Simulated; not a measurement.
The system is BaZrO3.

```
CELL_PARAMETERS angstrom
4.19134 0.00000 0.00000
0.00000 4.19134 0.00000
0.00000 0.00000 4.19134
ATOMIC_POSITIONS crystal
Ba 0.00000 0.00000 0.00000
Zr 0.50000 0.50000 0.50000
O 0.50000 0.50000 0.00000
O 0.50000 0.00000 0.50000
O 0.00000 0.50000 0.50000
```

Base run:

| Quantity | Value |
| --- | --- |
| Program | unnamed code |
| Functional | PBEsol |
| Potentials or basis | all-electron LAPW, scalar-relativistic |
| Cutoff | 346 eV |
| Density cutoff | 1383 eV |
| Basis error allowed | 0.001 eV/atom |
| k mesh | 6 × 6 × 6 |
| Occupations | fermi-dirac, width 0.05 eV |
| Spin | no spin polarisation |

Its results: band gap on the k mesh 3.15 eV, indirect (least direct gap 3.35 eV); pressure -1.2 GPa.

The run is repeated on the same cell with these changes: functional from PBEsol to r2SCAN; basis error allowed from 0.001 eV/atom to 0.002 eV/atom. What comes out?

Band gap on the k mesh 3.75 eV, indirect (least direct gap 3.97 eV); pressure 1.6 GPa.

Caveats: spin-orbit coupling is left out, which moves the levels of the heavy elements.

Not every run made on this cell is shown here.

Wall times with 5 atoms in the input: PBEsol single point, 9.4 s on 4 threads of Arm Neoverse V2; r2SCAN band structure, 55 s on 4 threads of AMD EPYC (Zen 3). Each time covers all that its run computed. The hosts were shared, so the times are rough. The program was a development build.
